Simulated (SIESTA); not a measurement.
Crystal: MgZnO2.

```xyz
4
Lattice="1.5218 0.8786 4.9465 -1.5218 0.8786 4.9465 0.0000 -1.7572 4.9465" Properties=species:S:1:pos:R:3 pbc="T T T"
Zn    0.0000    0.0000    7.4197
Mg    0.0000    0.0000    0.0000
O     0.0000    0.0000   11.0863
O     0.0000    0.0000    3.7531
```

The cell comes from a database or a generator and needn't be the stable form of this composition.

Base run:

* Program: SIESTA 5.4.2
* Functional: PBEsol
* Potentials or basis: PseudoDojo 0.4 standard (PBEsol files)
* Basis: DZP (energy shift 0.003 Ry; two zetas on semicore shells)
* Grid cutoff: 800 Ry
* Energy shift: 0.003 Ry
* k mesh: 10 × 10 × 10
* Occupations: fermi-dirac, width 0.05 eV
* Spin: no spin polarisation

Its results: band gap on the k mesh 2.36 eV, indirect (least direct gap 2.65 eV); pressure -4.8 GPa; largest force 0.270 eV/Å.

Problem. The run is repeated on the same cell with these changes: functional from PBEsol to LDA; potentials or basis from PseudoDojo 0.4 standard (PBEsol files) to PseudoDojo 0.4 standard (LDA files). What comes out?

Solution. Band gap on the k mesh 2.40 eV, indirect (least direct gap 2.69 eV); pressure -10.7 GPa; largest force 0.339 eV/Å.

Caveats: short orbitals over semicore shells can move pressures by several GPa; the valence orbitals were made in a potential fitted to the semicore shell under them, which widens gaps by tenths of an eV or more; the basis of atomic orbitals isn't converged, which shifts pressures, moduli and gaps.

Wall-clock times with 4 atoms in the input: LDA band structure, 2.8 min; PBEsol band structure, 3 min. They ran on one thread of Arm Neoverse V1. Launch command: `siesta MgZnO2.fdf > MgZnO2.out 2>&1`. This isn't a like-for-like benchmark. The hosts were shared with other jobs.
